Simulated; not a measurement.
Crystal: Co3Sn2S2.

```
Sn Co S
1.0
     2.67869    1.54655    4.37580
    -2.67869    1.54655    4.37580
     0.00000   -3.09309    4.37580
Sn Co S
2 3 2
Direct
  0.00000 0.00000 0.00000
  0.50000 0.50000 0.50000
  0.00000 0.50000 0.00000
  0.50000 0.00000 0.00000
  0.00000 0.00000 0.50000
  0.71700 0.71700 0.71700
  0.28300 0.28300 0.28300
```

* Program: an electronic-structure code
* Task: single point
* Functional: PBEsol
* Potentials or basis: built-in PAW
* Cutoff: 420 eV (not typed: the program's choice for these potentials)
* k mesh: 6 × 6 × 6
* Occupations: fermi-dirac, width 0.05 eV
* Spin: collinear spin, ferromagnetic start
* Starting moments: [0.0, 0.0, 2.0, 2.0, 2.0, 0.0, 0.0] μB

On this cell: pressure -5.4 GPa; largest force 0.754 eV/Å; net moment 0.93 μB per cell; site moments Sn -0.01, -0.00; Co +0.32; S +0.01 μB; band gap on the k mesh none (metal or under the smearing width).

The same run follows on a disturbed copy (atoms moved at random, drawn with an rms of 0.05 Å):

```
Sn Co S
1.0
     2.67869    1.54655    4.37580
    -2.67869    1.54655    4.37580
     0.00000   -3.09309    4.37580
Sn Co S
2 3 2
Direct
  0.00617 0.99885 0.99762
  0.50202 0.49726 0.49496
  0.99916 0.48566 0.00899
  0.51797 0.00393 0.98394
  0.00058 0.99818 0.51434
  0.73082 0.71687 0.70891
  0.27063 0.28874 0.28024
```

Problem. What changes?

Solution. The energy (extrapolated to zero smearing) moves by +12.4 meV/atom; pressure -3.7 GPa; largest force 0.993 eV/Å; net moment 0.93 μB per cell; site moments Sn -0.01, -0.00; Co +0.32, +0.34; S +0.01 μB; band gap on the k mesh none (metal or under the smearing width).

Forces in eV/Å, atoms in the order of the input:
```
Sn  -0.027 -0.019  0.085
Sn  -0.162 -0.005  0.029
Co  -0.533  0.546 -0.293
Co  -0.513 -0.851  0.010
Co   0.467  0.650 -0.179
S   -0.052 -0.384  0.267
S    0.819  0.062  0.081
```

Stress tensor (GPa, compression positive):
```
-4.23 -0.37  1.26
-0.37 -3.39  0.60
 1.26  0.60 -3.58
```

Caveats: the PAW data sets come from PBE, with cores solved anew for the run's functional, which leaves a small shift of forces and pressure.

Cost: of two timed runs behind this (PBEsol single point; inputs of 7 atoms), the shorter took 12 s of wall time and the longer 74 s, on 4 threads of AMD EPYC 7R43 (Zen 3). Launch command: `dft run input.yaml --threads 4 --pin off --max-ram 11264MiB --backend cpu --events-out ev --progress --plain --runs-dir out`. The hosts were shared, and the program was a development build.
